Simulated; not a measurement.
Crystal: AlAs.

```
As Al
1.0
     0.00000    2.64846    2.64846
     2.64846    0.00000    2.64846
     2.64846    2.64846    0.00000
As Al
1 1
Direct
  0.00000 0.00000 0.00000
  0.50000 0.50000 0.50000
```

Measurements of this composition are mostly on another form, of space group No. 216.

```yaml
Program: an electronic-structure code
Task: relaxation of cell and atoms
Functional: PBEsol
Potentials_or_basis: built-in PAW
Cutoff: "420 eV (not typed: the program's choice for these potentials)"
k_mesh: 9 × 9 × 9
Occupations: fermi-dirac, width 0.05 eV
Spin: no spin polarisation
```

At the start: volume 18.58 Å³/atom.

Problem. How do energy, volume and symmetry change on relaxing?

Solution. It ends after 4 steps and the volume is 18.04 Å³/atom (-2.9 %); space group Fm-3m (No. 225, to 0.05 Å).

The path:
```tsv
step	energy change (eV)	largest force (eV/Å)	volume (Å³)
1	0.0000	0.0000	37.15
2	-0.0087	0.0000	35.92
3	-0.0088	0.0000	36.08
4	-0.0086	0.0000	36.08
```

Final structure:
```yaml
crystal:
  lattice:
    - [0.00000, 2.62263, 2.62263]
    - [2.62263, 0.00000, 2.62263]
    - [2.62263, 2.62263, 0.00000]
  atoms:
    - { symbol: As, position: [0.00000, 0.00000, 0.00000] }
    - { symbol: Al, position: [0.50000, 0.50000, 0.50000] }
```

Caveat: the plane-wave basis is chosen anew once the cell has moved, so the energies of steps on either side of that aren't comparable; the PAW data sets come from PBE, with cores solved anew for the run's functional, which leaves a small shift of forces and pressure.

Timing: the PBEsol cell relaxation behind this (2 atoms in its input) took 3.4 s on 2 threads of Arm Neoverse V1, with a peak memory of 0.3 GiB. The command was `dft run input.yaml --threads 2 --pin off --max-ram 5632MiB --backend cpu --events-out ev --progress --plain --runs-dir out`. The host was shared with other jobs. The program was a development build.
